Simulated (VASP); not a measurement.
Crystal: Al2Mo3C.

```
Al Mo C
1.0
     6.85360    0.00000    0.00000
     0.00000    6.85360    0.00000
     0.00000    0.00000    6.85360
Al Mo C
8 12 4
Direct
  0.56682 0.43318 0.93318
  0.68318 0.68318 0.68318
  0.93318 0.56682 0.43318
  0.43318 0.93318 0.56682
  0.18318 0.81682 0.31682
  0.81682 0.31682 0.18318
  0.31682 0.18318 0.81682
  0.06682 0.06682 0.06682
  0.62500 0.29843 0.54843
  0.70157 0.04843 0.87500
  0.54843 0.62500 0.29843
  0.95157 0.37500 0.79843
  0.29843 0.54843 0.62500
  0.45157 0.12500 0.20157
  0.04843 0.87500 0.70157
  0.79843 0.95157 0.37500
  0.20157 0.45157 0.12500
  0.87500 0.70157 0.04843
  0.37500 0.79843 0.95157
  0.12500 0.20157 0.45157
  0.87500 0.12500 0.62500
  0.12500 0.62500 0.87500
  0.62500 0.87500 0.12500
  0.37500 0.37500 0.37500
```

The cell is a database's computed one.

- Program: VASP 6.6.1
- Task: relaxation of cell and atoms
- Functional: LDA
- Potentials or basis: VASP PAW LDA potentials, release 64 (Al, Mo_sv, C)
- Cutoff: 600 eV
- k mesh: 6 × 6 × 6
- Occupations: methfessel-paxton, width 0.1 eV
- Spin: no spin polarisation

At the start: pressure -7.0 GPa; volume 13.41 Å³/atom.

Problem. Where does the relaxation end?

Solution. Over 11 steps the energy falls by 8.8 meV/atom and the volume is 13.02 Å³/atom (-2.9 %); space group P4_132 (No. 213, to 0.05 Å).

Step by step:
| step | energy change (eV) | largest force (eV/Å) | pressure (GPa) | volume (Å³) |
| --- | --- | --- | --- | --- |
| 1 | 0.0000 | 0.1147 | -7.00 | 321.93 |
| 2 | 0.6195 | 0.1769 | 16.19 | 295.40 |
| 3 | -0.2104 | 0.0573 | -0.13 | 312.76 |
| 4 | -0.2105 | 0.0573 | 0.01 | 312.58 |
| 5 | -0.2104 | 0.0574 | 0.17 | 312.39 |
| 6 | -0.2113 | 0.0264 | -0.25 | 312.92 |
| 7 | -0.2113 | 0.0302 | -0.23 | 312.86 |
| 8 | -0.2117 | 0.0246 | 0.05 | 312.55 |
| 9 | -0.2117 | 0.0172 | -0.01 | 312.63 |
| 10 | -0.2118 | 0.0103 | -0.01 | 312.58 |
| 11 | -0.2119 | 0.0088 | 0.08 | 312.47 |

Final structure:
```
CELL_PARAMETERS angstrom
6.78585 0.00000 0.00000
0.00000 6.78585 0.00000
0.00000 0.00000 6.78585
ATOMIC_POSITIONS crystal
Al 0.56628 0.43372 0.93372
Al 0.68372 0.68372 0.68372
Al 0.93372 0.56628 0.43372
Al 0.43372 0.93372 0.56628
Al 0.18372 0.81628 0.31628
Al 0.81628 0.31628 0.18372
Al 0.31628 0.18372 0.81628
Al 0.06628 0.06628 0.06628
Mo 0.62500 0.29825 0.54825
Mo 0.70175 0.04825 0.87500
Mo 0.54825 0.62500 0.29825
Mo 0.95175 0.37500 0.79825
Mo 0.29825 0.54825 0.62500
Mo 0.45175 0.12500 0.20175
Mo 0.04825 0.87500 0.70175
Mo 0.79825 0.95175 0.37500
Mo 0.20175 0.45175 0.12500
Mo 0.87500 0.70175 0.04825
Mo 0.37500 0.79825 0.95175
Mo 0.12500 0.20175 0.45175
C 0.87500 0.12500 0.62500
C 0.12500 0.62500 0.87500
C 0.62500 0.87500 0.12500
C 0.37500 0.37500 0.37500
```

Time and hardware: the LDA cell relaxation behind this (24 atoms in its input) took 30 min of wall time on 8 MPI ranks of Intel Xeon Platinum 8259CL (Skylake/Cascade Lake). Launch command: `mpirun -np 8 vasp_std > vasp.out`. The host was shared, so the time is rough.
